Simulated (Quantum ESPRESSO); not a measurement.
# TiAg (P4/nmm) in Quantum ESPRESSO: equation of state, part 2 of 2

Quantum ESPRESSO 7.5. The steps go on from the part before.

## (7) Single point, PBEsol, 17.83 Å³/atom

Input file pw.in:

```
&CONTROL
  calculation = 'scf'
  prefix = 'pwscf'
  outdir = './tmp'
  pseudo_dir = './pseudo'
  tstress = .true.
  disk_io = 'nowf'
/
&SYSTEM
  ibrav = 0
  nat = 4
  ntyp = 2
  ecutwfc = 56
  ecutrho = 448
  nbnd = 42
  occupations = 'smearing'
  smearing = 'fd'
  degauss = 0.00367493
/
&ELECTRONS
  conv_thr = 8d-10
  electron_maxstep = 120
  mixing_beta = 0.5
/
ATOMIC_SPECIES
Ag   107.8682 ag_pbesol_v1.4.uspp.F.UPF
Ti    47.8670 ti_pbesol_v1.4.uspp.F.UPF
CELL_PARAMETERS angstrom
   2.9420246272    0.0000000000    0.0000000000
   0.0000000000    2.9420246272    0.0000000000
   0.0000000000    0.0000000000    8.2397244520
ATOMIC_POSITIONS crystal
Ag     0.5000000000    0.0000000000    0.6267486000
Ag     0.0000000000    0.5000000000    0.3732514000
Ti     0.5000000000    0.0000000000    0.1165120000
Ti     0.0000000000    0.5000000000    0.8834880000
K_POINTS automatic
9 9 4 0 0 0
```

Potentials or basis: GBRV 1.5 PBEsol.

The run is started by

```console
> OMP_NUM_THREADS=1 mpirun -n 2 pw.x -nk 2 -in pw.in > pw.out
```

pw.out:

```text
This program is part of the open-source Quantum ESPRESSO suite
     for quantum simulation of materials; please cite
         "P. Giannozzi et al., J. Phys.:Condens. Matter 21 395502 (2009);
         "P. Giannozzi et al., J. Phys.:Condens. Matter 29 465901 (2017);
         "P. Giannozzi et al., J. Chem. Phys. 152 154105 (2020);
     in publications or presentations arising from this work. More details at

     Message from routine setup:
     using ibrav=0 with symmetry is DISCOURAGED, use correct ibrav instead

     K-points division:     npool     =       2
     Subspace diagonalization in iterative solution of the eigenvalue problem:
     a serial algorithm will be used

     G-vector sticks info
     --------------------
     sticks:   dense  smooth     PW     G-vecs:    dense   smooth      PW
     Sum        1101     553    169                77125    27307    4505

     Using Slab Decomposition

     bravais-lattice index     =            0
     lattice parameter (alat)  =       5.5596  a.u.
     unit-cell volume          =     481.2845 (a.u.)^3
     number of atoms/cell      =            4
     number of atomic types    =            2
     number of electrons       =        62.00
     number of Kohn-Sham states=           42
     kinetic-energy cutoff     =      56.0000  Ry
     charge density cutoff     =     448.0000  Ry
     scf convergence threshold =      8.0E-10
     mixing beta               =       0.5000
     number of iterations used =            8  plain     mixing
     Exchange-correlation= SLA  PW   PSX  PSC
                           (   1   4  10   8   0   0   0)

     celldm(1)=   5.559621  celldm(2)=   0.000000  celldm(3)=   0.000000
     celldm(4)=   0.000000  celldm(5)=   0.000000  celldm(6)=   0.000000

     crystal axes: (cart. coord. in units of alat)
               a(1) = (   1.000000   0.000000   0.000000 )
               a(2) = (   0.000000   1.000000   0.000000 )
               a(3) = (   0.000000   0.000000   2.800699 )

     reciprocal axes: (cart. coord. in units 2 pi/alat)
               b(1) = (  1.000000  0.000000  0.000000 )
               b(2) = (  0.000000  1.000000  0.000000 )
               b(3) = (  0.000000  0.000000  0.357054 )

     PseudoPot. # 1 for Ag read from file:
     ag_pbesol_v1.4.uspp.F.UPF
     Pseudo is Ultrasoft + core correction, Zval = 19.0
     Generated by new atomic code, or converted to UPF format
     Using radial grid of  887 points,  6 beta functions with:
                l(1) =   0
                l(2) =   0
                l(3) =   1
                l(4) =   1
                l(5) =   2
                l(6) =   2
     Q(r) pseudized with  6 coefficients,  rinner =    1.300   1.300   1.300
                                                       1.300   1.300

     PseudoPot. # 2 for Ti read from file:
     ti_pbesol_v1.4.uspp.F.UPF
     Pseudo is Ultrasoft + core correction, Zval = 12.0
     Generated by new atomic code, or converted to UPF format
     Using radial grid of  851 points,  6 beta functions with:
                l(1) =   0
                l(2) =   0
                l(3) =   1
                l(4) =   1
                l(5) =   2
                l(6) =   2
     Q(r) pseudized with  6 coefficients,  rinner =    1.000   1.000   1.000
                                                       1.000   1.000

     atomic species   valence    mass     pseudopotential
     Ag               19.00   107.86820     Ag( 1.00)
     Ti               12.00    47.86700     Ti( 1.00)

     16 Sym. Ops., with inversion, found ( 8 have fractional translation)

   Cartesian axes

     site n.     atom                  positions (alat units)
         1        Ag     tau(   1) = (   0.5000000   0.0000000   1.7553340  )
         2        Ag     tau(   2) = (   0.0000000   0.5000000   1.0453647  )
         3        Ti     tau(   3) = (   0.5000000   0.0000000   0.3263150  )
         4        Ti     tau(   4) = (   0.0000000   0.5000000   2.4743837  )

     number of k points=    45  Fermi-Dirac smearing, width (Ry)=  0.0037
                       cart. coord. in units 2pi/alat
        k(    1) = (   0.0000000   0.0000000   0.0000000), wk =   0.0061728
        k(    2) = (   0.0000000   0.0000000   0.0892634), wk =   0.0123457
        k(    3) = (   0.0000000   0.0000000  -0.1785269), wk =   0.0061728
        k(    4) = (   0.0000000   0.1111111   0.0000000), wk =   0.0246914
        k(    5) = (   0.0000000   0.1111111   0.0892634), wk =   0.0493827
        k(    6) = (   0.0000000   0.1111111  -0.1785269), wk =   0.0246914
[... 37 lines left out ...]
        k(   44) = (   0.4444444   0.4444444   0.0892634), wk =   0.0493827
        k(   45) = (   0.4444444   0.4444444  -0.1785269), wk =   0.0246914

     Dense  grid:    77125 G-vectors     FFT dimensions: (  40,  40, 108)

     Smooth grid:    27307 G-vectors     FFT dimensions: (  30,  30,  75)

     Check: negative core charge=   -0.000004

     Initial potential from superposition of free atoms

     starting charge      58.9998, renormalised to      62.0000

     negative rho (up, down):  1.820E-03 0.000E+00
     Starting wfcs are   46 randomized atomic wfcs

     Self-consistent Calculation

     iteration #  1     ecut=    56.00 Ry     beta= 0.50
     Davidson diagonalization with overlap
     ethr =  1.00E-02,  avg # of iterations =  5.3

     total energy              =    -597.83172662 Ry
     estimated scf accuracy    <     342.93291288 Ry

     iteration #  2     ecut=    56.00 Ry     beta= 0.50
     Davidson diagonalization with overlap
     ethr =  1.00E-02,  avg # of iterations = 14.4

     total energy              =    -845.10789217 Ry
     estimated scf accuracy    <    1044.49092267 Ry

     iteration #  3     ecut=    56.00 Ry     beta= 0.50
     Davidson diagonalization with overlap
     ethr =  1.00E-02,  avg # of iterations =  7.0
[... 164 lines left out ...]
     iteration # 22     ecut=    56.00 Ry     beta= 0.50
     Davidson diagonalization with overlap
     ethr =  5.77E-11,  avg # of iterations =  2.4

     negative rho (up, down):  1.237E-03 0.000E+00

     total energy              =    -829.41323722 Ry
     estimated scf accuracy    <          1.2E-09 Ry

     iteration # 23     ecut=    56.00 Ry     beta= 0.50
     Davidson diagonalization with overlap
     ethr =  1.87E-12,  avg # of iterations =  2.2

     negative rho (up, down):  1.237E-03 0.000E+00

     End of self-consistent calculation

          k = 0.0000 0.0000 0.0000 (  3413 PWs)   bands (ev):

   -77.4812 -77.4726 -42.0928 -41.9833 -40.9944 -40.9386 -40.9386 -40.9328
   -40.9137 -40.9137 -18.5548 -18.2999 -18.2999 -18.2049 -18.1353 -18.1353
     7.4577   8.5540   8.6662   9.3338   9.5674  10.0968  10.0968  10.3183
    10.8564  10.9866  10.9866  11.1627  11.1972  13.2662  13.6911  14.8500
    15.8095  15.8095  16.1965  16.9647  17.1375  17.4276  17.4276  17.7042
    22.8773  25.2176

          k = 0.0000 0.0000 0.0893 (  3429 PWs)   bands (ev):

   -77.4812 -77.4726 -42.0928 -41.9833 -40.9943 -40.9386 -40.9386 -40.9329
   -40.9138 -40.9138 -18.5547 -18.2999 -18.2999 -18.2050 -18.1353 -18.1353
     7.5654   8.5341   8.6681   9.2989   9.3305  10.0449  10.0972  10.0972
    10.8565  10.9854  10.9854  11.1970  11.8486  13.2724  13.7441  14.8442
    15.8292  15.8292  15.8615  16.9119  16.9651  17.3939  17.3939  17.7038
    23.7037  25.5133
[... 372 lines left out ...]
   -77.4685 -77.4682 -41.9697 -41.9663 -41.0053 -41.0053 -40.9720 -40.9693
   -40.9531 -40.9501 -18.6216 -18.6199 -18.3870 -18.3596 -18.3118 -18.2852
     8.7157   8.7218   8.8873   8.8886  10.1897  10.2294  10.5813  10.5846
    11.4388  11.5374  12.9944  13.0537  13.5648  13.6705  15.0503  15.5198
    16.9421  16.9662  17.0449  17.1292  18.0279  18.4055  19.3555  20.3939
    20.9687  21.5640

          k = 0.4444 0.4444-0.1785 (  3396 PWs)   bands (ev):

   -77.4685 -77.4682 -41.9697 -41.9663 -41.0053 -41.0052 -40.9720 -40.9693
   -40.9531 -40.9501 -18.6216 -18.6199 -18.3871 -18.3596 -18.3118 -18.2852
     8.7288   8.7333   8.8877   8.8908  10.1783  10.2193  10.5543  10.5569
    11.4406  11.5375  13.0150  13.0765  13.7451  13.7997  14.6114  15.1572
    16.9728  17.0212  17.4399  17.8653  18.0246  18.4749  19.1612  19.2223
    21.0334  21.9237

     the Fermi energy is    14.6976 ev

!    total energy              =    -829.41323722 Ry
     estimated scf accuracy    <          5.1E-10 Ry
     smearing contrib. (-TS)   =      -0.00092644 Ry
     internal energy E=F+TS    =    -829.41231077 Ry

     The total energy is F=E-TS. E is the sum of the following terms:
     one-electron contribution =    -395.69719284 Ry
     hartree contribution      =     222.01576792 Ry
     xc contribution           =     -92.97383225 Ry
     ewald contribution        =    -562.75705362 Ry

     convergence has been achieved in  23 iterations

     Computing stress (Cartesian axis) and pressure

     negative rho (up, down):  1.237E-03 0.000E+00
          total   stress  (Ry/bohr**3)                   (kbar)     P=      -76.98
  -0.00053027   0.00000000   0.00000000          -78.01        0.00        0.00
   0.00000000  -0.00053027   0.00000000            0.00      -78.01        0.00
   0.00000000   0.00000000  -0.00050930            0.00        0.00      -74.92

=------------------------------------------------------------------------------=
   JOB DONE.
=------------------------------------------------------------------------------=
```

Wall time 78 s (2 MPI ranks of Intel Xeon 6975P-C (Granite Rapids), shared host); peak memory 0.48 GiB.

Results:

| Item | Value |
| --- | --- |
| Free energy | -11284.7420 eV |
| Pressure | -7.7 GPa |
| Band gap on the k mesh | none (metal or under the smearing width) |

## (8) Single point, PBEsol, 18.17 Å³/atom

pw.in, as its differences from that of step 7:

```diff
@@ -28,5 +28,5 @@
 CELL_PARAMETERS angstrom
-   2.9420246272    0.0000000000    0.0000000000
-   0.0000000000    2.9420246272    0.0000000000
-   0.0000000000    0.0000000000    8.2397244520
+   2.9607641428    0.0000000000    0.0000000000
+   0.0000000000    2.9607641428    0.0000000000
+   0.0000000000    0.0000000000    8.2922081884
 ATOMIC_POSITIONS crystal
```

The run is started by

```console
> OMP_NUM_THREADS=1 mpirun -n 2 pw.x -nk 2 -in pw.in > pw.out
```

It took 78 s on 2 MPI ranks of Intel Xeon 6975P-C (Granite Rapids), shared host; peak memory 0.48 GiB.

Results (log left out):

```
Free energy            : -11284.6712 eV
Pressure               : -9.3 GPa
Band gap on the k mesh : none (metal or under the smearing width)
```

## (9) Equation of state, PBEsol

Potentials or basis: GBRV 1.5 PBEsol.

This step only gathers the single runs of the series.

What came out:

```
Equilibrium volume                        : 16.62 Å³/atom
Bulk modulus at fixed shape and positions : 124 GPa
Pressure derivative of the bulk modulus   : 4.7
```

Energy against volume, from the lowest point:
```
volume (Å³/atom)  energy (meV/atom)
          16.115               5.60
          16.458               0.00
          16.801               0.20
          17.144               5.58
          17.487              15.55
          17.830              29.59
          18.173              47.28
```

Caveat: the cell was scaled at fixed shape and fractional positions, which overstates the stiffness of a crystal with free parameters, most of all of layers and chains.
